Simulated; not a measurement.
Clean, relaxed (111) surface of InP, space group Fm-3m (No. 225) (top face towards +c; atoms held fixed, by place in the list: 1, 2, 3):

```xyz
6
Lattice="3.8602 0.0000 0.0000 -1.9301 3.3430 0.0000 0.0000 0.0000 24.8796" Properties=species:S:1:pos:R:3 pbc="T T T"
P     0.0000    2.2287    8.5000
In    1.9301    1.1143   10.0759
P     0.0000    0.0000   11.6518
In    0.0000    2.2287   13.2224
P     1.9301    1.1143   14.8096
In    0.0000    0.0000   16.2685
```

Computed with an electronic-structure code, DFT PBEsol, scalar-relativistic, plane waves, PAW. Cutoff 420 eV; k points 9×9×1 on the computed 6-atom cell (Γ-centred); Gaussian smearing, width 0.10 eV; no spin polarisation. A dipole correction removes the field between periodic images along c.

The adsorption energy is E(slab + adsorbate) − E(slab) − E(free adsorbate, spin-polarised where open-shell). With the adsorbate the cell is lengthened along c to keep the vacuum.

Problem. Li (atom) is put at the bridge (In-In) at (0.50, 0.00) site, one adsorbate per 12.9 Å². What structure does it relax to?

Solution. E_ads = -2.37 eV. Contacts: Li–In 2.77 Å.

```yaml
crystal:
  lattice:
    - [3.86019, 0.00000, 0.00000]
    - [-1.93010, 3.34302, 0.00000]
    - [0.00000, 0.00000, 26.87958]
  atoms:
    - { symbol: P, position: [0.33333, 0.66667, 0.31623] }
    - { symbol: In, position: [0.66667, 0.33333, 0.37485] }
    - { symbol: P, position: [0.00000, 0.00000, 0.43348] }
    - { symbol: In, position: [0.33334, 0.66668, 0.48990] }
    - { symbol: P, position: [0.66635, 0.33270, 0.55540] }
    - { symbol: In, position: [0.99986, 0.99971, 0.60541] }
    - { symbol: Li, position: [0.66634, 0.33269, 0.66636] }
```

Each end is the local minimum or symmetric point that its start leads to. The slab is only 7.9 Å thick, so the energies aren't converged with thickness.

For at least one of the starts the bottom face's work function also shifts by over 0.1 eV: the slab is too thin to screen the adsorbate, so the work functions aren't converged with thickness.

The adsorbed runs have no spin polarisation, so weakly bound open-shell ends lie too high.

The reference crystal is the rock-salt form of InP, which isn't its usual structure.

Wall times, where recorded: PBEsol cell relaxation (2 atoms), 14 s on 2 threads; PBEsol relaxation (4 runs, 6 to 7 atoms), 19 s to 1.7 min each on 2 threads; PBEsol single point, 68 s on one thread. They ran on various Arm Neoverse and Intel Xeon processors (where recorded). Launch command of the longest: `dft run input.yaml --threads 2 --pin off --max-ram 5120MiB --backend cpu --events-out ev --progress --plain --runs-dir out`. Each time covers all that its run computed. Some hosts were shared with other jobs. The program was a development build.
